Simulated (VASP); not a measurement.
## Results of a VASP single-point calculation on CuRhO$_{2}$ (strained database structure)

POSCAR

```
Cu Rh O
 1.0000000000000000
     1.5427499017241644    0.8907070710693823    5.3985309924972498
    -1.5427499017241644    0.8907070710693823    5.3985309924972498
     0.0000000000000000   -1.7814141420887637    5.3985309925054992
 Cu  Rh  O
   1   1   2
Cartesian
  0.0000000000000000  0.0000000000000000  0.0000000000000000
  0.0000000000000000  0.0000000000250005  8.0977964887499994
 -0.0000000000000001  0.0000000000445580 14.4326493295039562
 -0.0000000000000000  0.0000000000054427  1.7629436479960425
```

```
gap between bands v and c : 0.78 eV
least direct gap          : 1.36 eV
largest force             : 0.25 eV/Å
```

Band v is the last that the valence electrons fill when counted band by band, and c is the next. Levels in eV from the top of v:

```tsv
point	v−1	v	c	c+1
Γ	-1.74	-0.48	2.45	3.16
T	-1.21	-0.22	2.80	2.80
H_2	-0.67	-0.04	1.96	2.02
H_0	-0.67	-0.04	1.96	2.02
L	-0.87	-0.69	1.92	2.59
S_0	-0.63	-0.05	1.92	2.02
S_2	-0.63	-0.05	1.92	2.02
F	-1.08	-0.21	1.72	2.89
```

Problem. Which of these levels of theory gave these results?
A. HSE06
B. PBE with spin–orbit coupling
C. PBEsol
D. PBE
E. r²SCAN
F. LDA
G. PBE0

Solution. D.

The INCAR was:

```
SIGMA = 0.02
IBRION = -1
GGA = PE
LWAVE = .FALSE.
LASPH = .TRUE.
ISIF = 2
ISMEAR = -1
EDIFF = 1E-7
NELM = 120
LREAL = .FALSE.
ENCUT = 520
NSW = 0
NBANDS = 27
PREC = Accurate
LCHARG = .FALSE.
```

Run time: the PBE single point behind this (4 atoms in its input) took 5.9 min on one MPI rank of Intel Xeon Platinum 8488C. Command: `mpirun -np 1 vasp_std`. The host was shared, so the time is rough.
